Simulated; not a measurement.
## Sr2RuO4: competing structures

Computed with DFT PBE, scalar-relativistic, plane waves, PAW. All cells share a 420 eV cutoff and Γ-centred k meshes spaced at most about 0.3 Å⁻¹ (about 0.25 or finer for metals, 2π included). Spin is collinear.

Energies over the elements count from the elements' standard structures at the same level (O₂ as a molecule), with no fitted energy shifts.

These are static total energies at zero pressure. Larger cells and other orderings weren't all tried, so the list isn't exhaustive. Weakly bound directions are ill-defined at this level, which has no dispersion term (P4mm), and this can change margins and order among such cells. The magnetic state reached may not be the lowest.

Invented guesses and database cells were relaxed alike, and ends that match in structure, energy and magnetic state were merged. ΔE counts from the first row. Coordination counts O atoms around Ru and Sr (those within 1.25 times the shortest such distance or 1.15 times the sum of covalent radii; a plus sign parts nearer from farther groups; the shortest distance is added where it is long for a bond). The ends were matched against large subsets of the Crystallography Open Database and the Materials Project, so a missing match doesn't prove that a structure is unreported.

```
#                reached from  type and space group  atoms  Å³/atom            coordination  ΔE (meV/atom)  gap on mesh (eV)           moments  in databases
1  a cell as deposited in COD      I4/mmm (No. 139)      7     13.9            Sr 1+8, Ru 6              0              0.00  parallel, 0.2 μB           COD
2                 random cell       P-3m1 (No. 164)      7     16.5            Sr 3+3, Ru 6           1182              0.00  parallel, 1.2 μB      no match
3                 random cell         P4mm (No. 99)      7     17.6            Sr 1+1, Ru 4           2234              0.00  parallel, 1.0 μB      no match
4                 random cell      P6/mmm (No. 191)      7     27.8  Sr 2, Ru 12 from 3.7 Å           2372              0.00  parallel, 3.3 μB      no match
```

The lowest: Space group I4/mmm (No. 139), tetragonal, a = 3.881 Å, c = 12.879 Å. Around Sr lie 1 O at 2.44 Å, 8 O at 2.72–2.75 Å and 4 Ru at 3.34 Å; Ru is surrounded by 4 O at 1.94 Å, 2 O at 2.09 Å and 8 Sr at 3.34 Å; O on a site of symmetry 4mm is surrounded by 1 Ru at 2.09 Å, 1 Sr at 2.44 Å and 4 Sr at 2.75 Å; O on a site of symmetry mmm has 2 Ru at 1.94 Å and 4 Sr at 2.72 Å. Its energy over the elements is −2.09 eV/atom. It is a structure that the Crystallography Open Database (COD) lists.

```
CELL_PARAMETERS angstrom
-1.94042 1.94042 6.43927
1.94042 -1.94042 6.43927
1.94042 1.94042 -6.43927
ATOMIC_POSITIONS crystal
Sr 0.35235 0.35235 0.00000
Sr 0.64765 0.64765 0.00000
Ru 0.00000 0.00000 0.00000
O 0.83745 0.83745 0.00000
O 0.16254 0.16254 0.00000
O 0.50000 0.00000 0.50000
O 0.00000 0.50000 0.50000
```

The second: Space group P-3m1 (No. 164), trigonal, a = 4.305 Å, c = 7.185 Å. Sr is surrounded by 3 O at 2.50 Å, 3 O at 2.86 Å and 3 Ru at 3.30 Å; Ru is surrounded by 6 O at 2.15 Å and 6 Sr at 3.30 Å; O on a site of symmetry -3m is surrounded by 6 Sr at 2.86 Å; O on a site of symmetry 2/m has 4 O at 2.15 Å, 2 Ru at 2.15 Å and 2 Sr at 2.50 Å. Counting O atoms around Ru and Sr, the first has Sr 1+8, Ru 6 and the second has Sr 3+3, Ru 6. Cells relaxed within their symmetry can be saddle points.

```
CELL_PARAMETERS angstrom
4.30466 0.00000 0.00000
-2.15233 3.72795 0.00000
0.00000 0.00000 7.18468
ATOMIC_POSITIONS crystal
Sr 0.33333 0.66667 0.80273
Sr 0.66667 0.33333 0.19727
Ru 0.00000 0.00000 0.50000
O 0.00000 0.00000 0.00000
O 0.50000 0.00000 0.50000
O 0.00000 0.50000 0.50000
O 0.50000 0.50000 0.50000
```

Some candidate types were left out of the draw beforehand, so a known form may be missing.
